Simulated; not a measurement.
Input and command of a calculation (plane waves; scalar-relativistic PAW potentials unless the input names others):

```yaml
crystal:
  lattice:
    - [3.8269448638, 0.1470319938, -0.0011779131]
    - [0.2509838174, 5.1001155005, 0.0005501656]
    - [-0.0010483725, 0.0001502845, 6.4493506424]
  atoms:
    - { symbol: Ag, position: [-0.4384426115, -0.0002799254, 0.0001313665] }
    - { symbol: Ag, position: [0.0616842975, 0.4997236576, -0.000101062] }
    - { symbol: C, position: [0.3129525598, 0.7498063585, 0.613983615] }
    - { symbol: C, position: [0.8126218907, 0.2505250201, 0.3860063918] }
    - { symbol: "N", position: [0.3106070587, 0.7503589608, 0.8021804002] }
    - { symbol: "N", position: [0.8095440186, 0.2511396746, 0.1977893995] }
    - { symbol: O, position: [0.3153420979, 0.7490111495, 0.4300056565] }
    - { symbol: O, position: [0.8156906882, 0.2497151042, 0.5700042326] }
basis:
  ecutwfc: 420
kpoints:
  mp_grid: { grid: [6, 4, 4] }
hamiltonian:
  xc: pbe
  dispersion: d3bj
scf:
  occupations: { method: gaussian, width: 0.02 }
  max_iter: 100
output:
  forces: true
  eigenvalues: true
  stress: true
total_charge: -6
```

```bash
dft run input.yaml --threads 2 --pin off --max-ram 5120MiB --backend cpu --events-out ev --progress --plain --runs-dir out
```

Abridged log:
```
Basis set: ecut = 420 eV, 2465 PW (Γ), exchange–correlation on 54×72×90 points (8 copies of the dense FFT grid, shifted against one another)
Bands: 45, of which v1, the nominal top of the filled ones, is band 37 counted from 1 (36 counted from 0)
Symmetry: 1 space group operations
k-points: 52 of 96 (time reversal used)
SCF iter   1: F=—  HF=-17684.304757 eV  |F-HF|=—  |Δ(HF+E_count)|=         —  Δρ=7.45e-1  dr2=1.51e3  ethr=1.77e-3  ⟨swp⟩=9.0  Hψ=10768  notcnv=0  defer=2
SCF iter   2: F=—  HF=-17713.683441 eV  |F-HF|=—  |Δ(HF+E_count)|=    2.94e1  Δρ=6.60e-1  dr2=4.18e2  ethr=1.77e-3  ⟨swp⟩=8.9  Hψ=13418  notcnv=0  defer=160
SCF iter   3: F=—  HF=-17557.111654 eV  |F-HF|=—  |Δ(HF+E_count)|=    1.57e2  Δρ=2.49e-1  dr2=7.99e1  ethr=1.77e-3  ⟨swp⟩=7.4  Hψ=9538  notcnv=0  defer=142
SCF iter   4: F=—  HF=-17532.851658 eV  |F-HF|=—  |Δ(HF+E_count)|=    2.43e1  Δρ=5.39e-2  dr2=6.34e0  ethr=1.77e-3  ⟨swp⟩=6.2  Hψ=7250  notcnv=0  defer=145
SCF iter   5: F=—  HF=-17531.616379 eV  |F-HF|=—  |Δ(HF+E_count)|=    1.24e0  Δρ=2.52e-2  dr2=1.15e0  ethr=1.77e-3  ⟨swp⟩=4.9  Hψ=4923  notcnv=0  defer=141
SCF iter   6: F=—  HF=-17531.335122 eV  |F-HF|=—  |Δ(HF+E_count)|=   2.81e-1  Δρ=5.15e-3  dr2=3.61e-2  ethr=1.55e-3  ⟨swp⟩=3.4  Hψ=4041  notcnv=0  defer=96
automatic band count: iteration 6 solves 44 bands in place of 45: the levels show a gap, and the empty bands left out lie too high to hold charge; the band table lists the bands solved (type scf.n_extra_bands for more)
SCF iter   7: F=—  HF=-17531.329151 eV  |F-HF|=—  |Δ(HF+E_count)|=   5.97e-3  Δρ=1.82e-3  dr2=3.92e-3  ethr=4.88e-5  ⟨swp⟩=6.5  Hψ=7029  notcnv=0  defer=116
automatic band count: iteration 7 solves 45 bands in place of 44: the levels no longer show a gap clear of their residuals, so the SCF keeps every band
SCF iter   8: F=—  HF=-17531.328548 eV  |F-HF|=—  |Δ(HF+E_count)|=   6.03e-4  Δρ=5.31e-4  dr2=4.90e-4  ethr=5.29e-6  ⟨swp⟩=2.1  Hψ=3973  notcnv=0  defer=127
SCF iter   9: F=—  HF=-17531.328538 eV  |F-HF|=—  |Δ(HF+E_count)|=   1.00e-5  Δρ=2.29e-4  dr2=1.54e-4  ethr=6.63e-7  ⟨swp⟩=2.0  Hψ=3537  notcnv=0  defer=127
SCF iter  10: F=—  HF=-17531.328512 eV  |F-HF|=—  |Δ(HF+E_count)|=   2.52e-5  Δρ=6.39e-5  dr2=7.79e-6  ethr=2.08e-7  ⟨swp⟩=2.0  Hψ=3080  notcnv=0  defer=127
SCF iter  11: F=—  HF=-17531.328586 eV  |F-HF|=—  |Δ(HF+E_count)|=   7.34e-5  Δρ=3.18e-5  dr2=1.58e-6  ethr=1.05e-8  ⟨swp⟩=2.1  Hψ=3669  notcnv=0  defer=127
SCF iter  12: F=-17531.328585 eV  HF=-17531.328585 eV  |F-HF|=2.80e-8  |Δ(HF+E_count)|=   3.16e-7  Δρ=9.34e-6  dr2=9.08e-8  ethr=1.35e-10  ⟨swp⟩=9.0  Hψ=11592  notcnv=0
SCF 1 converged in 12 iterations: F = -17531.328585 eV  dr2 = 9.08e-8
SCF converged after 12 iterations
Free energy (F): -17531.328585 eV
Harris-Foulkes:  -17531.328585 eV  (|F-HF|=2.80e-8)
Internal energy: -17531.328037 eV  (E = F + TS)
E sigma→0 (E₀):  -17531.328311 eV
Entropy (-TS):   -0.000548 eV (-0.069 meV/atom)
Fermi energy:    9.780213 eV
  E_disp       = -1.256696  (pairwise vdW)
--- Forces (eV/Å), atoms counted from 1 ---
  atom   1  Ag     0.00611930    -0.00920094     0.00298616
  atom   2  Ag     0.00536536    -0.00964579    -0.00243143
  atom   3  C     -0.04149270     0.03149548     5.10354808
  atom   4  C     -0.02973510     0.03542658    -5.10268599
  atom   5  N     -0.01255141     0.01043688    -3.19141890
  atom   6  N     -0.03079264     0.01834783     3.19921704
  atom   7  O      0.04868667    -0.04283335    -5.72929354
  atom   8  O      0.05440592    -0.03409390     5.72017712
--- Stress (GPa, compression-positive) ---
        9.939693       9.886033       0.001907
        9.886033      11.652619       0.016641
        0.001907       0.016639      39.938577
  P = ⅓ Tr σ = 20.5103 GPa (205.103 kbar)
```

Q: What is wrong with this input?

A: The fault is a net charge on a solid that should be neutral, 6 electrons a cell too many, offset by a uniform background, so that energy and pressure hang on that convention (total_charge: not typed → -6, the first being the value of the sound run). Setting it back cures it. The run converged all the same, with a total energy on another zero, pressure 20.51 GPa (with the neutralising background of the charged cell), largest force 5.730 eV/Å, no gap on the mesh, so convergence alone doesn't show that an input is right. A reference run on usual settings, whose relaxation ended at this geometry, converged, and the end of its own relaxation has pressure -0.02 GPa, largest force 0.038 eV/Å, gap on the mesh 2.81 eV.

Time: 27 s on 2 threads of Arm Neoverse V1 (shared host), peak memory 0.49 GiB.